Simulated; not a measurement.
**Two inputs for LiGa5O8**

This input was run with an electronic-structure code:

```yaml
crystal:
  lattice:
    - [5.86771624, 0.0, 0.0]
    - [0.0, 5.77445665, 0.0]
    - [0.0, 0.0, 8.18970429]
  atoms:
    - { symbol: Li, position: [0.5, 0.5, 0.0] }
    - { symbol: Li, position: [0.0, 0.5, 0.5] }
    - { symbol: Ga, position: [0.0, 0.7566998, 0.11641477] }
    - { symbol: Ga, position: [0.0, 0.0, 0.5] }
    - { symbol: Ga, position: [0.75, 0.26954855, 0.25] }
    - { symbol: Ga, position: [0.25, 0.73045145, 0.75] }
    - { symbol: Ga, position: [0.0, 0.2433002, 0.88358523] }
    - { symbol: Ga, position: [0.5, 0.7566998, 0.38358523] }
    - { symbol: Ga, position: [0.75, 0.73045145, 0.75] }
    - { symbol: Ga, position: [0.25, 0.26954855, 0.25] }
    - { symbol: Ga, position: [0.5, 0.0, 0.0] }
    - { symbol: Ga, position: [0.5, 0.2433002, 0.61641477] }
    - { symbol: O, position: [0.0, 0.98102559, 0.74324912] }
    - { symbol: O, position: [0.73768775, 0.24067198, 0.01159413] }
    - { symbol: O, position: [0.5, 0.491019, 0.25419536] }
    - { symbol: O, position: [0.23768775, 0.75932802, 0.51159413] }
    - { symbol: O, position: [0.5, 0.508981, 0.74580464] }
    - { symbol: O, position: [0.76231225, 0.24067198, 0.48840587] }
    - { symbol: O, position: [0.0, 0.01897441, 0.25675088] }
    - { symbol: O, position: [0.26231225, 0.75932802, 0.98840587] }
    - { symbol: O, position: [0.23768775, 0.24067198, 0.48840587] }
    - { symbol: O, position: [0.5, 0.98102559, 0.75675088] }
    - { symbol: O, position: [0.73768775, 0.75932802, 0.98840587] }
    - { symbol: O, position: [0.0, 0.491019, 0.24580464] }
    - { symbol: O, position: [0.26231225, 0.24067198, 0.01159413] }
    - { symbol: O, position: [0.0, 0.508981, 0.75419536] }
    - { symbol: O, position: [0.76231225, 0.75932802, 0.51159413] }
    - { symbol: O, position: [0.5, 0.01897441, 0.24324912] }
kpoints:
  mp_grid: { grid: [4, 4, 3] }
scf:
  occupations: { method: fermi_dirac, width: 0.02 }
  max_iter: 50
hamiltonian:
  xc: pbe
  pseudopotentials: { kind: paw }
  hubbard: { sites: [{ species: Li, l: p, u_eff: -5.0 }] }
output:
  forces: true
  stress: true
  populations: true
  efg:
    quadrupole_moments_barn: { Li: -0.0401, Ga: 0.107, O: -0.02558 }
    contact_densities: true
```

```sh
dft run input.yaml --threads 1 --pin off --max-ram 2560MiB --backend cpu --events-out ev --progress --plain --runs-dir out
```

It converged. Of its output the block on the nuclei alone is shown, without the SCF iterations, energies, forces and stress (one atom of each set):

```
--- PAW observables at the nuclei: V_zz in 10²¹ V/m², potentials from the cell's mean, atoms counted from 1 ---
  atom   1  Li V_zz =    +0.129976   η = 0.1530   by run symmetry: allowed   C_q = -0.1260 MHz
            electrostatic potential = -174.780451 V   contact ρ = 94.501887 e/Å³
  atom   3  Ga V_zz =    +2.231101   η = 0.0579   by run symmetry: allowed   C_q = +5.7724 MHz
            electrostatic potential = -4133.147145 V   contact ρ = 187388.670250 e/Å³
  atom   4  Ga V_zz =    +2.359409   η = 0.8270   by run symmetry: allowed   C_q = +6.1044 MHz
            electrostatic potential = -4133.580033 V   contact ρ = 187380.907367 e/Å³
  atom   5  Ga V_zz =    -2.727926   η = 0.3244   by run symmetry: allowed   C_q = -7.0578 MHz
            electrostatic potential = -4133.445424 V   contact ρ = 187381.443011 e/Å³
  atom  13  O  V_zz =    +5.660987   η = 0.1002   by run symmetry: allowed   C_q = -3.5014 MHz
            electrostatic potential = -624.856076 V   contact ρ = 2156.891813 e/Å³
  atom  14  O  V_zz =    -7.442849   η = 0.9376   by run symmetry: allowed   C_q = +4.6036 MHz
            electrostatic potential = -625.219117 V   contact ρ = 2156.209508 e/Å³
  atom  15  O  V_zz =    -7.366500   η = 0.8613   by run symmetry: allowed   C_q = +4.5563 MHz
            electrostatic potential = -625.070201 V   contact ρ = 2156.087858 e/Å³
```

Question: Can these gradients be trusted, and how do they compare with a run on standard settings?

Answer: No. Against the standard input the change is `hamiltonian.hubbard`: not typed → {sites: [{species: Li, l: p, u_eff: -5.0}]}; `scf.max_iter`: not typed → 50. A site carries the number of its first atom; V_zz in 10²¹ V/m².

```json
{"site": "Li", "atom": "1", "V_zz standard": "0.13", "η standard": "0.16", "V_zz here": "0.13", "η here": "0.15"}
{"site": "Ga3", "atom": "3", "V_zz standard": "2.24", "η standard": "0.07", "V_zz here": "2.23", "η here": "0.06"}
{"site": "Ga4", "atom": "4", "V_zz standard": "2.41", "η standard": "0.77", "V_zz here": "2.36", "η here": "0.83"}
{"site": "Ga5", "atom": "5", "V_zz standard": "-2.78", "η standard": "0.32", "V_zz here": "-2.73", "η here": "0.32"}
{"site": "O13", "atom": "13", "V_zz standard": "5.67", "η standard": "0.10", "V_zz here": "5.66", "η here": "0.10"}
{"site": "O14", "atom": "14", "V_zz standard": "-7.82", "η standard": "0.89", "V_zz here": "-7.44", "η here": "0.94"}
{"site": "O15", "atom": "15", "V_zz standard": "-7.75", "η standard": "0.81", "V_zz here": "-7.37", "η here": "0.86"}
```

The largest change of V_zz is on O15, from -7.75 to -7.37. In per cent, |V_zz| changes by -2 to 0 on Ga, -5 to 0 on O (all sites that start above 0.5). SCF iterations: 7 and 11. The changed input holds a negative U, so its numbers aren't properties of the crystal.

On the reference run: At this cell the PBE pressure is 7 GPa, so with PBE the cell would grow if it were relaxed. The entry's cell may itself be off. With these PAW files V_zz is typically within 2 to 3 % of all-electron values, but misses above 10 % occur on Li.

Run times: of two timed runs behind this (inputs of 28 atoms), the shorter took 78 s of wall time and the longer 1.7 min, on one thread of Arm Neoverse V1. The hosts were shared, so the times are rough. The program was a development build.
